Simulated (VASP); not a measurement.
CrPbO3, 5 atoms in the cell. The typed cell holds 5 atoms: a = 3.917 Å, b = 3.917 Å, c = 3.917 Å, α = 90.00°, β = 90.00°, γ = 90.00°. The cell is a database's computed one. The cell isn't the ideal one: atoms moved at random, drawn with an rms of 0.05 Å.

```yaml
Program: VASP 6.6.1
Task: single point
Functional: PBE
Potentials_or_basis: VASP PAW PBE potentials, release 64 (Pb_d, Cr_pv, O)
Cutoff: 520 eV
k_mesh: 7 × 7 × 7
Occupations: fermi-dirac, width 0.05 eV
Spin: collinear spin, ferromagnetic start
Starting_moments: "[0.0, 3.0, 0.0, 0.0, 0.0] μB"
Further_INCAR_settings: ALGO = Normal; EDIFF = 1e-07; NBANDS = 34
```

Potentials or basis: VASP PAW PBE potentials, release 64 (Pb_d, Cr_pv, O).

The run is started by

```bash
$ cat potpaw_PBE.64/Pb_d/POTCAR potpaw_PBE.64/Cr_pv/POTCAR potpaw_PBE.64/O/POTCAR > POTCAR
$ mpirun -np 1 vasp_std > vasp.out
```

Hardware: 1 thread of Intel(R) Xeon(R) Platinum 8375C CPU @ 2.90GHz (Ice Lake), on a shared host.

Task: How long does it take, and how much memory?

Result: Wall time 12 min on 1 thread of Intel(R) Xeon(R) Platinum 8375C CPU @ 2.90GHz (Ice Lake) (shared host), peak memory 0.58 GiB. Counts: scf iterations 19, k points 172.
